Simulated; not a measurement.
## BP: Tl on a B site

Computed with an electronic-structure code, DFT PBE, scalar-relativistic, plane waves, PAW. Settings: 420 eV cutoff, 4×4×4 k-mesh, Gaussian smearing of 0.01 eV, collinear spin in charge +1, -1 alone.

Host crystal, relaxed:

```xyz
2
Lattice="0.0000 2.2741 2.2741 2.2741 0.0000 2.2741 2.2741 2.2741 0.0000" Properties=species:S:1:pos:R:3 pbc="T T T"
B     0.0000    0.0000    0.0000
P     1.1370    1.1370    1.1370
```

Supercell of 16 atoms, rows in host cell vectors: 0 -2 2; 0 0 2; -2 0 2. Atoms relax at the host's cell, keeping the symmetry that the supercell leaves at the site. The cell is small, so energies carry finite-size errors of tenths of an eV. The host's Kohn–Sham gap is 1.25 eV.

Spin-orbit coupling is left out, which matters for the bands and energies of heavy elements. Starting moments were lost in some runs.

Defect: Tl on a B site, charge -1.

Command:

```bash
dft run input.yaml --threads 4 --pin off --max-ram 8192MiB --backend cpu --events-out ev --progress --plain --runs-dir out
```

The input:

```yaml
crystal:
  lattice:
    - [0.0, 4.5481927936, -4.5481927936]
    - [4.5481927936, 4.5481927936, 0.0]
    - [4.5481927936, 0.0, -4.5481927936]
  atoms:
    - { symbol: Tl, position: [0.5, 0.5, 0.0], spin: 0.2 }
    - { symbol: B, position: [0.4998156258, 0.0001843742, -0.0001843742] }
    - { symbol: B, position: [1.0001843742, 0.4998156258, -0.0001843742] }
    - { symbol: B, position: [1.0001843742, 0.0001843742, -0.0001843742] }
    - { symbol: B, position: [0.4998156258, 0.4998156258, 0.5001843742] }
    - { symbol: B, position: [0.4998156258, 0.0001843742, 0.5001843742] }
    - { symbol: B, position: [1.0001843742, 0.4998156258, 0.5001843742] }
    - { symbol: B, position: [1.0, 0.0, 0.5] }
    - { symbol: P, position: [0.3579427236, 0.3579427236, 0.4261718292], spin: 0.2 }
    - { symbol: P, position: [0.3739004581, 0.875366514, 0.375366514] }
    - { symbol: P, position: [0.875366514, 0.3739004581, 0.375366514] }
    - { symbol: P, position: [0.875366514, 0.875366514, 0.375366514] }
    - { symbol: P, position: [0.3579427236, 0.3579427236, 0.8579427236], spin: 0.2 }
    - { symbol: P, position: [0.3579427236, 0.9261718292, 0.8579427236], spin: 0.2 }
    - { symbol: P, position: [0.9261718292, 0.3579427236, 0.8579427236], spin: 0.2 }
    - { symbol: P, position: [0.875366514, 0.875366514, 0.8739004581] }
  host:
    lattice:
      - [0.0, 2.2740963968, 2.2740963968]
      - [2.2740963968, 0.0, 2.2740963968]
      - [2.2740963968, 2.2740963968, 0.0]
    atoms:
      - { symbol: B, position: [0.0, 0.0, 0.0] }
      - { symbol: P, position: [0.25, 0.25, 0.25] }
total_charge: -1
basis:
  ecutwfc: 420
  xc_grid: 2
kpoints:
  mp_grid: { grid: [4, 4, 4], shift: [0.0, 0.0, 0.0] }
hamiltonian:
  xc: pbe
scf:
  occupations: { method: gaussian, width: 0.01 }
output:
  forces: true
  stress: false
  eigenvalues: true
  populations: true
  charged_corrections:
    defect_position: [0.5, 0.5, 0.0]
    epsilon: [[9.2563, 0.0, 0.0], [0.0, 9.2563, 0.0], [0.0, 0.0, 9.2563]]
  write_density: true
  write_potential: true
  elf: true
  volumetric_format: npy
magnetization:
  spin_polarized: true
relax:
  adjacent_minimum: "off"
  f_tol: 0.025
  max_steps: 45
```

From the output:

```
Warning: RAYON_NUM_THREADS=4 ignored (pool sized by the plan → 4); use --threads N
Crystal: 16 atoms, lattice volume = 188.168 Å³
Basis set: ecut = 420 eV, 3695 PW (Γ), exchange–correlation on 90×90×90 points (8 copies of the dense FFT grid, shifted against one another)
Bands: 54, of which v1, the nominal top of the filled ones, is band 38 counted from 1 (37 counted from 0)
Symmetry: 24 space group operations
Space group: F-43m (ITA 216), of the structure as read, at distance tolerance 5.7e-5 Å
k-points: 8 of 64 (time reversal used)
relax step   1: F+E_penalty+E_count = -18567.22940931 eV  Δ(F+E_penalty+E_count) = +0.000e0 eV  max|allowed force component| = 2.274e-1 eV/Å  Δτ_max = 0.0000 Å
relax step   2: F+E_penalty+E_count = -18567.23778277 eV  Δ(F+E_penalty+E_count) = -8.373e-3 eV  max|allowed force component| = 2.426e-2 eV/Å  Δτ_max = 0.0118 Å
relax step   3: F+E_penalty+E_count = -18567.23778278 eV  Δ(F+E_penalty+E_count) = -1.449e-8 eV  max|allowed force component| = 2.428e-2 eV/Å  Δτ_max = 0.0000 Å
SCF converged after 3 iterations
Free energy (F): -18567.237783 eV
E sigma→0 (E₀):  -18567.237495 eV
Fermi energy:    12.430288 eV
```

The relaxation gained 0.01 eV in 3 steps. The run took 28 s on 4 threads of Arm Neoverse N1, with other jobs on the host, peak memory 0.66 GiB.